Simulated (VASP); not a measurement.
# Ba2CoMoO6 (Fm-3m) in VASP: single point with PBE

Aim: the single point of Ba2CoMoO6 with PBE.

All numbers are computed with VASP 6.6.1; they aren't measurements. Logs are shortened: lines on timing, memory, paths and dates and some standing lists are left out, and cuts for length are marked.

## 1. The crystal as given

It takes space group Fm-3m (No. 225, cubic). Conventional cell: a = 8.140 Å, b = 8.140 Å, c = 8.140 Å, α = 90.00°, β = 90.00°, γ = 90.00°. Around O (site symmetry 4mm) lie 1 Mo at 1.94 Å and 1 Co at 2.13 Å. Around Ba (site symmetry -43m) lie 12 O at 2.88 Å. Mo (site symmetry m-3m) has 6 O at 1.94 Å as nearest neighbours. Co (site symmetry m-3m) has 6 O at 2.13 Å as nearest neighbours.

## 2. Single point, PBE

Input file INCAR:

```
ALGO = Fast
EDIFF = 1E-6
ENCUT = 520
GGA = PE
ISIF = 2
ISMEAR = -1
LASPH = True
LCHARG = False
LREAL = False
LWAVE = False
NBANDS = 50
NELM = 100
PREC = Accurate
SIGMA = 0.1
```

Input file KPOINTS:

```
k-points
0
Gamma
  7 7 7
```

Input file POSCAR:

```
Ba2CoMoO6
1.0
    0.0000000000      4.0701990000      4.0701990000
    4.0701990000      0.0000000000      4.0701990000
    4.0701990000      4.0701990000      0.0000000000
O Ba Mo Co
6 2 1 1
Direct
    0.7386000000      0.2614000000      0.2614000000
    0.2614000000      0.7386000000      0.2614000000
    0.2614000000      0.7386000000      0.7386000000
    0.7386000000      0.2614000000      0.7386000000
    0.2614000000      0.2614000000      0.7386000000
    0.7386000000      0.7386000000      0.2614000000
    0.2500000000      0.2500000000      0.2500000000
    0.7500000000      0.7500000000      0.7500000000
    0.5000000000      0.5000000000      0.5000000000
    0.0000000000      0.0000000000      0.0000000000
```

Potentials or basis: VASP PAW PBE potentials, release 64 (O, Ba_sv, Mo_sv, Co).

Command:

```bash
$ cat potpaw_PBE.64/O/POTCAR potpaw_PBE.64/Ba_sv/POTCAR potpaw_PBE.64/Mo_sv/POTCAR potpaw_PBE.64/Co/POTCAR > POTCAR
$ mpirun -np 1 vasp_std > vasp.out
```

OUTCAR:

```text
EDIFF = 1E-6
   ENCUT = 520
   GGA = PE
   ISIF = 2
   ISMEAR = -1
   LASPH = True
   LREAL = False
   NELM = 100
   PREC = Accurate

 ion  position               nearest neighbor table
   1  0.739  0.261  0.261-   9 1.94  10 2.13   7 2.88   7 2.88   8 2.88   8 2.88
   2  0.261  0.739  0.261-   9 1.94  10 2.13   7 2.88   7 2.88   8 2.88   8 2.88
   3  0.261  0.739  0.739-   9 1.94  10 2.13   8 2.88   7 2.88   7 2.88   8 2.88
   4  0.739  0.261  0.739-   9 1.94  10 2.13   8 2.88   7 2.88   7 2.88   8 2.88
   5  0.261  0.261  0.739-   9 1.94  10 2.13   7 2.88   7 2.88   8 2.88   8 2.88
   6  0.739  0.739  0.261-   9 1.94  10 2.13   8 2.88   7 2.88   7 2.88   8 2.88
   7  0.250  0.250  0.250-   1 2.88   2 2.88   5 2.88   3 2.88   4 2.88   5 2.88   2 2.88   3 2.88
                             6 2.88   1 2.88   4 2.88   6 2.88  10 3.52   9 3.52  10 3.52   9 3.52
   8  0.750  0.750  0.750-   2 2.88   3 2.88   5 2.88   1 2.88   4 2.88   5 2.88   1 2.88   2 2.88
                             6 2.88   3 2.88   4 2.88   6 2.88   9 3.52  10 3.52   9 3.52   9 3.52
   9  0.500  0.500  0.500-   1 1.94   2 1.94   3 1.94   4 1.94   5 1.94   6 1.94   7 3.52   8 3.52
                             7 3.52   7 3.52   7 3.52   8 3.52   8 3.52   8 3.52
  10  0.000  0.000  0.000-   1 2.13   2 2.13   3 2.13   4 2.13   5 2.13   6 2.13   7 3.52   8 3.52
                             8 3.52   8 3.52   8 3.52   7 3.52   7 3.52   7 3.52

  LATTYP: Found a face centered cubic cell.
 ALAT       =     8.1403980000

  Lattice vectors:

 A1 = (   0.0000000000,   4.0701990000,   4.0701990000)
 A2 = (   4.0701990000,   0.0000000000,   4.0701990000)
 A3 = (   4.0701990000,   4.0701990000,   0.0000000000)

Analysis of symmetry for initial positions (statically):
=====================================================================
 Subroutine PRICEL returns:
 Original cell was already a primitive cell.

 Routine SETGRP: Setting up the symmetry group for a
 face centered cubic supercell.

 Subroutine GETGRP returns: Found 48 space group operations
 (whereof 48 operations were pure point group operations)
 out of a pool of 48 trial point group operations.

The static configuration has the point symmetry O_h .

Analysis of symmetry for dynamics (positions and initial velocities):
=====================================================================
 Subroutine PRICEL returns:
 Original cell was already a primitive cell.

 Routine SETGRP: Setting up the symmetry group for a
 face centered cubic supercell.

 Subroutine GETGRP returns: Found 48 space group operations
 (whereof 48 operations were pure point group operations)
[... 126 lines left out ...]
   EMIN   =  10.00;   EMAX   =-10.00  energy-range for DOS
   EFERMI =   0.00;   METHOD = LEGACY
   ISMEAR =    -1;   SIGMA  =   0.10  broadening in eV -4-tet -1-fermi 0-gaus
   EFERMI_NEDOS =   21; number of points for ismear=-14 and -15
   IALGO  =     68    algorithm
   IMIX   =      4    mixing-type and parameters
     AMIX     =   0.40;   BMIX     =  1.00
     AMIX_MAG =   1.60;   BMIX_MAG =  1.00
  volume/ion in A,a.u.               =      13.49        91.01
  Fermi-wavevector in a.u.,A,eV,Ry     =   1.369803  2.588553 25.529444  1.876361
  Thomas-Fermi vector in A             =   2.495646
   LORBIT       =      0    0 simple, 1 ext, 2 COOP (PROOUT), +10 PAW based schemes
   GGA     = PE    functional components
   LHFCALC =     F    Hartree Fock is set to
   AEXX    =    0.0000 exact exchange contribution
   IVDW    =     0    specifies the selected vdW correction
   LEPSILON=     F    determine dielectric tensor
   LRPA    =     F    only Hartree local field effects (RPA)
 non-spin polarized calculation
 RMM-DIIS sequential band-by-band and
  energy-cutoff  :      520.00
  volume of cell :      134.86
 maximum number of plane-waves:      3695
 NGX is ok and might be reduce to    48
   NGX = 21   NGY = 21   NGZ = 21

 number of electron      78.9999994 magnetization

 Free energy of the ion-electron system (eV)
  ---------------------------------------------------
  ext. energy  EPLUGINS =         0.00000000
  ---------------------------------------------------
  free energy    TOTEN  =       -72.85641318 eV

  energy without entropy =      -72.73126268  energy(sigma->0) =      -72.79383793

 E-fermi :   5.1775     XC(G=0): -11.0721

 val. band max:        5.0975917764   @ k =   0.4286   0.2857   0.1429
 cond. band min:       5.2129795934   @ k =  -0.2857   0.4286   0.1429
 fundamental gap:      0.1153878170
 Fermi energy:         5.1775064593

 k-point     1 :       0.0000    0.0000    0.0000
  band No.  band energies     occupation
      1     -58.0630      2.00000
      2     -32.1857      2.00000
      3     -32.1857      2.00000
      4     -32.1857      2.00000
      5     -21.5305      2.00000
      6     -21.3269      2.00000
[... 1049 lines left out ...]
     49      11.6253      0.00000
     50      12.0909      0.00000

------------------------ aborting loop because EDIFF is reached ----------------------------------------

  FORCE on cell =-STRESS in cart. coord.  units (eV):
  Direction    XX          YY          ZZ          XY          YZ          ZX
  --------------------------------------------------------------------------------------
  -------------------------------------------------------------------------------------
  Total       -1.8014962     -1.8014962     -1.8014962      0.0000000      0.0000000      0.0000000
  in kB      -21.4026227    -21.4026227    -21.4026227      0.0000000      0.0000000      0.0000000
  external PRESSURE =     -21.4026227 kB  Pullay stress =       0.0000000 kB

 VOLUME and BASIS-vectors are now :
 -----------------------------------------------------------------------------
  energy-cutoff  :      520.00
  volume of cell :      134.86
      direct lattice vectors                 reciprocal lattice vectors
     0.000000000  4.070199000  4.070199000    -0.122844116  0.122844116  0.122844116
     4.070199000  0.000000000  4.070199000     0.122844116 -0.122844116  0.122844116
     4.070199000  4.070199000  0.000000000     0.122844116  0.122844116 -0.122844116

 POSITION                                       TOTAL-FORCE (eV/Angst)
 -----------------------------------------------------------------------------------
      2.12790      4.07020      4.07020        -0.672043      0.000000      0.000000
      4.07020      2.12790      4.07020        -0.000000     -0.672043      0.000000
      6.01250      4.07020      4.07020         0.672043      0.000000      0.000000
      4.07020      6.01250      4.07020        -0.000000      0.672043      0.000000
      4.07020      4.07020      2.12790        -0.000000      0.000000     -0.672043
      4.07020      4.07020      6.01250        -0.000000      0.000000      0.672043
      2.03510      2.03510      2.03510        -0.000000      0.000000     -0.000000
      6.10530      6.10530      6.10530        -0.000000      0.000000     -0.000000
      4.07020      4.07020      4.07020        -0.000000      0.000000     -0.000000
      0.00000      0.00000      0.00000        -0.000000      0.000000      0.000000
 -----------------------------------------------------------------------------------
    total drift:                               -0.000000     -0.000000     -0.000000

  FREE ENERGIE OF THE ION-ELECTRON SYSTEM (eV)
  ---------------------------------------------------
  free  energy   TOTEN  =       -72.8564131821 eV

  energy  without entropy=      -72.7312626754  energy(sigma->0) =      -72.79383793
```

Run time: 8.1 min. Hardware: 1 thread of Intel Xeon Platinum 8488C (Sapphire Rapids), shared host; peak memory 0.41 GiB.

Results:

* Free energy: -72.8564 eV
* Pressure: -2.1 GPa
* Largest force: 0.672 eV/Å
* Band gap on the k mesh: none (metal or under the smearing width)

Forces in eV/Å, atoms in the order of the input:
```
O   -0.672  0.000  0.000
O    0.000 -0.672  0.000
O    0.672  0.000  0.000
O    0.000  0.672  0.000
O    0.000  0.000 -0.672
O    0.000  0.000  0.672
Ba   0.000  0.000  0.000
Ba   0.000  0.000  0.000
Mo   0.000  0.000  0.000
Co   0.000  0.000  0.000
```

Caveat: an odd number of electrons without spin polarisation forces a metal; a magnetic or distorted state may lie lower; the run has no spin polarisation; semilocal functionals often make such compounds metallic where correlation or magnetic order opens a gap, which also shifts bond lengths. Spin-orbit coupling is left out, which matters for the levels of Ba.
